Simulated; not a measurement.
(001) slab cut from the bulk of Ti$_{2}$O, 15 Å of vacuum:

```xyz
8
Lattice="2.9790 0.0000 0.0000 -1.4895 2.5799 0.0000 0.0000 0.0000 26.8579" Properties=species:S:1:pos:R:3 pbc="T T T"
Ti    1.4895    0.8600    7.5000
Ti    0.0000    1.7199    9.7472
O     0.0000    0.0000   11.0263
Ti    1.4895    0.8600   12.3053
Ti    0.0000    1.7199   14.5525
O     0.0000    0.0000   15.8316
Ti    1.4895    0.8600   17.1106
Ti    0.0000    1.7199   19.3579
```

Theory: DFT PBE, scalar-relativistic, plane waves, PAW. Settings: cutoff 420 eV, Γ-centred mesh 12×12×1 on the computed 8-atom cell, Gaussian smearing of 0.10 eV; no spin polarisation. A dipole correction removes the field between periodic images along c.

This base run converges in 10 iterations with a largest force of 0.257 eV/Å and a work function of 4.45 eV on the top face.

One setting at a time is then changed, some of them on purpose to poor values; changes count from the base run, energies are extrapolated to zero smearing, atoms stay where they are, and risky runs are capped at 50 to 100 iterations. The slab isn't stoichiometric (Ti3O).

(1) What does each change do? field of 0.6 V/Å along c; occupations fixed; vacuum of 3 Å; k mesh 12×12×3; cutoff 360 eV; mixing β = 0.9; vacuum of 5 Å; occupations fermi-dirac 0.025 eV.

Spin polarisation was left out, and a magnetic state may lie lower. In some of the runs (field 0.6, vacuum 3, vacuum 5) charge leaks into the vacuum, so their work functions can be off.

Results:

(1)
| change | outcome | SCF iterations | ΔE (meV/atom) | Δφ top (eV) | largest force (eV/Å) | largest change of a force (eV/Å) |
| --- | --- | --- | --- | --- | --- | --- |
| field of 0.6 V/Å along c | converged with warnings | 18 | -15.8 |  | 0.268 | 0.011 |
| occupations fixed | converged with warnings | 37 | +30.6 | -0.24 | 0.048 | 0.228 |
| vacuum of 3 Å | converged with warnings | 15 | -169.4 |  | 0.729 | 0.876 |
| k mesh 12×12×3 | converged | 10 | 0.0 | 0.00 | 0.257 | 0.000 |
| cutoff 360 eV | converged with warnings | 10 | +17.4 | 0.00 | 0.258 | 0.001 |
| mixing β = 0.9 | converged | 10 | 0.0 | 0.00 | 0.257 | 0.000 |
| vacuum of 5 Å | converged with warnings | 9 | -20.4 | -2.50 | 0.267 | 0.210 |
| occupations fermi-dirac 0.025 eV | converged | 10 | -0.2 | +0.02 | 0.257 | 0.005 |

Cost: 9 runs of about 4.9 core-minutes in all, on Arm Neoverse V2 (shared hosts).